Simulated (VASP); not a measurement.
The system is HfTe2.

```
Hf Te
1.0
     3.99240    0.00000    0.00000
    -1.99620    3.45752    0.00000
     0.00000    0.00000    7.03236
Hf Te
1 2
Cartesian
  0.0000 0.0000 0.0000
  0.0000 2.3050 1.7391
  1.9962 1.1525 5.2933
```

The cell is a database's computed one.

```yaml
Program: VASP 6.6.1
Task: relaxation of cell and atoms
Functional: optB86b-vdW
Potentials_or_basis: VASP PAW PBE potentials, release 64 (Hf_pv, Te)
Cutoff: 600 eV
k_mesh: 12 × 12 × 5
Occupations: methfessel-paxton, width 0.1 eV
Spin: no spin polarisation
```

At the start: pressure -0.7 GPa; volume 32.36 Å³/atom.

Question: Where does the relaxation end?

Answer: Over 19 steps the energy falls by 14.6 meV/atom and the volume is 29.70 Å³/atom (-8.2 %); space group P-3m1 (No. 164, to 0.05 Å).

The path:
```csv
step,energy change (eV),largest force (eV/Å),pressure (GPa),volume (Å³)
1,0.0000,0.2003,-0.70,97.07
2,-0.0096,0.3022,0.18,95.10
3,-0.0107,0.3548,0.63,94.15
4,-0.0166,0.2683,0.39,93.85
5,-0.0220,0.0052,-0.32,92.92
6,-0.0224,0.0637,-0.16,93.12
7,-0.0251,0.0649,-0.14,92.76
8,-0.0321,0.0673,0.03,91.68
9,-0.0405,0.0671,0.37,89.51
10,-0.0224,0.0138,1.48,85.18
11,-0.0412,0.0954,0.61,88.83
12,-0.0434,0.0433,-0.13,89.25
13,-0.0434,0.0308,-0.06,89.21
14,-0.0437,0.0216,-0.04,89.18
15,-0.0438,0.0100,-0.02,89.13
16,-0.0438,0.0104,-0.01,89.13
17,-0.0438,0.0158,-0.03,89.16
18,-0.0438,0.0111,-0.02,89.14
19,-0.0438,0.0029,0.02,89.10
```

Final structure:
```
CELL_PARAMETERS angstrom
3.92630 0.00000 0.00000
-1.96315 3.40028 0.00000
0.00000 0.00000 6.67412
ATOMIC_POSITIONS crystal
Hf 0.00000 0.00000 0.00000
Te 0.33333 0.66667 0.26673
Te 0.66667 0.33333 0.73327
```

Caveat: the PAW data sets were made with another functional, which shifts forces and pressure a little.

Cost: the optB86b-vdW cell relaxation behind this (3 atoms in its input) took 34 min of wall time on one MPI rank of Intel Xeon Platinum 8259CL (Skylake/Cascade Lake). Command: `mpirun -np 1 vasp_std > vasp.out`. The host was shared, so the time is rough.
